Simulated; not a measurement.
A plane-wave DFT run (scalar-relativistic PAW potentials unless the input names others): input and command.

```yaml
crystal:
  lattice:
    - [3.43857948, 0.0, 0.0]
    - [0.0, 3.43857948, 0.0]
    - [0.0, 0.0, 3.43857948]
  atoms:
    - { symbol: Sc, position: [0.5, 0.5, 0.5] }
    - { symbol: Ag, position: [0.0, 0.0, 0.0] }
basis:
  ecutwfc: 420
kpoints:
  mp_grid: { grid: [10, 10, 10] }
hamiltonian:
  xc: pbesol
scf:
  occupations: { method: gaussian, width: 0.1 }
output:
  forces: true
  eigenvalues: true
  stress: true
```

```bash
dft run input.yaml --threads 1 --pin off --max-ram 1331MiB --backend cpu --events-out ev --progress --plain --runs-dir out
```

Abridged log:
```
Pseudopotentials: kind: paw
Pseudopotential: Sc, paw, valence charge 11, recommended cutoff 420 eV (normal)
Pseudopotential: Ag, paw, valence charge 19, recommended cutoff 420 eV (normal)
Functional definition: PBEsol
Crystal: 2 atoms, lattice volume = 40.657 Å³
Basis set: ecut = 420 eV, 799 PW (Γ), exchange–correlation on 48×48×48 points (8 copies of the dense FFT grid, shifted against one another)
Bands: 19, of which v1, the nominal top of the filled ones, is band 15 counted from 1 (14 counted from 0)
Symmetry: 48 space group operations
Space group: Pm-3m (ITA 221), of the structure as read, at distance tolerance 3.4e-5 Å
k-points: 56 of 1000
Initial density: superposition of atomic densities (neutral atoms: chi_scale 0, normalization atom), corrected by the library's trained network
Initial wavefunctions: pseudopotential atomic-orbital guess
Functional: x = pbesol(κ = 0.804, μ = 0.12345679), c = pbesol(β = 0.046)
SCF iter   1: F=—  HF=-9634.212181 eV  |F-HF|=—  |Δ(HF+E_count)|=         —  Δρ=8.57e-3  dr2=3.25e-2  ethr=1.77e-3  ⟨swp⟩=4.2  Hψ=3980  notcnv=0
SCF iter   2: F=—  HF=-9634.203307 eV  |F-HF|=—  |Δ(HF+E_count)|=   8.87e-3  Δρ=2.87e-3  dr2=4.64e-3  ethr=1.08e-4  ⟨swp⟩=3.0  Hψ=2256  notcnv=0  defer=5
SCF iter   3: F=—  HF=-9634.201907 eV  |F-HF|=—  |Δ(HF+E_count)|=   1.40e-3  Δρ=9.31e-4  dr2=3.11e-4  ethr=1.55e-5  ⟨swp⟩=2.2  Hψ=1370  notcnv=0  defer=5
SCF iter   4: F=—  HF=-9634.201855 eV  |F-HF|=—  |Δ(HF+E_count)|=   5.19e-5  Δρ=3.37e-4  dr2=3.25e-5  ethr=1.04e-6  ⟨swp⟩=2.0  Hψ=1428  notcnv=0  defer=5
SCF iter   5: F=—  HF=-9634.201789 eV  |F-HF|=—  |Δ(HF+E_count)|=   6.62e-5  Δρ=6.21e-5  dr2=8.44e-7  ethr=1.08e-7  ⟨swp⟩=2.4  Hψ=1577  notcnv=0  defer=5
SCF iter   6: F=-9634.201789 eV  HF=-9634.201789 eV  |F-HF|=9.44e-9  |Δ(HF+E_count)|=   2.50e-7  Δρ=1.11e-5  dr2=4.46e-8  ethr=3.33e-10  ⟨swp⟩=5.2  Hψ=4174  notcnv=0
SCF 1 converged in 6 iterations: F = -9634.201789 eV  dr2 = 4.46e-8
SCF converged after 6 iterations
Free energy (F): -9634.201789 eV
Harris-Foulkes:  -9634.201789 eV  (|F-HF|=9.44e-9)
Internal energy: -9634.193496 eV  (E = F + TS)
E sigma→0 (E₀):  -9634.197643 eV
Entropy (-TS):   -0.008293 eV (-4.146 meV/atom)
Fermi energy:    13.147788 eV
--- Forces (eV/Å), atoms counted from 1 ---
  atom   1  Sc     0.00000000     0.00000000     0.00000000
  atom   2  Ag     0.00000000     0.00000000     0.00000000
--- Stress (GPa, compression-positive) ---
       -3.966098       0.000000       0.000000
        0.000000      -3.966098       0.000000
        0.000000       0.000000      -3.966098
  P = ⅓ Tr σ = -3.9661 GPa (-39.661 kbar)
```

Apart from outputs and empty bands, the input differs from a reference run on usual settings in kpoints.mp_grid.grid: [12, 12, 12] → [10, 10, 10]. The reference, at the same geometry (not necessarily relaxed), gave pressure -4.11 GPa, largest force 0.000 eV/Å, no gap on the mesh. This run converged in 6 SCF iterations (reference: 6) with an energy at zero smearing 3.94 meV/atom above the reference's, pressure -3.97 GPa, largest force 0.000 eV/Å, no gap on the mesh. Its k mesh is looser than usual, and the result moved.

Of two timed runs behind this (inputs of 2 atoms), the shorter needed 8.4 s of wall time and the longer 12 s, on one thread (processor not recorded). For example: PBEsol single point, 12 s. The program was a development build.
